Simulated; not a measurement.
Simulated. Plane-wave DFT: an element X is put into a periodic supercell of the crystal below and the atoms relax. X is one of the candidates, and is told by the neutral defect's formation energy over the elements (uncorrected), its moments where the run had spin, and its relaxed neighbours, eight at most.

```
cell
1.0
     0.0000    2.7526    2.7526
     2.7526    0.0000    2.7526
     2.7526    2.7526    0.0000
Ga P
1 1
Direct
  0.0000 0.0000 0.0000
  0.2500 0.2500 0.2500
```

host atoms in supercell: 32
functional: PBE
wave cutoff: 420 eV
k mesh: 2, 2, 2
k shift: 0.5, 0.5, 0.5 mesh steps
gaussian smearing: 0.02 eV
start displacement: 0 angstrom
electrons started on: no chosen atoms
candidate elements: F, Mn, Cu, Zr, Ba, Bi
found formation energy: 2.755 eV
found largest move from host sites: 0.325 angstrom

```tsv
supercell vector	supercell times a (host cell vectors)	supercell times b (host cell vectors)	supercell times c (host cell vectors)
A	1	1	-3
B	1	1	1
C	1	-3	1
```

```csv
change element,change kind,change place a (host cell vectors),change place b (host cell vectors),change place c (host cell vectors)
X,on Ga,1,0,0
```

| found neighbour element | found neighbour distance (angstrom) |
| --- | --- |
| P | 2.709 |
| P | 2.709 |
| P | 2.709 |
| P | 2.709 |

Problem. Which element is X?

Solution. Bi.

Caveats: the atoms kept the symmetry of the start, so a distorted state could lie lower; the supercell is small.

Time and hardware: 4 timed runs behind this (inputs of 2 to 32 atoms) took 0.91 to 35 s of wall time each, on 8 threads of Arm Neoverse V2. Of these: PBE cell relaxation (2 atoms), 1.5 s; PBE single point (32 atoms), 6.8 s; PBE relaxation (32 atoms), 35 s. Each time covers all that its run computed. The machines were shared, and the program was a development build.
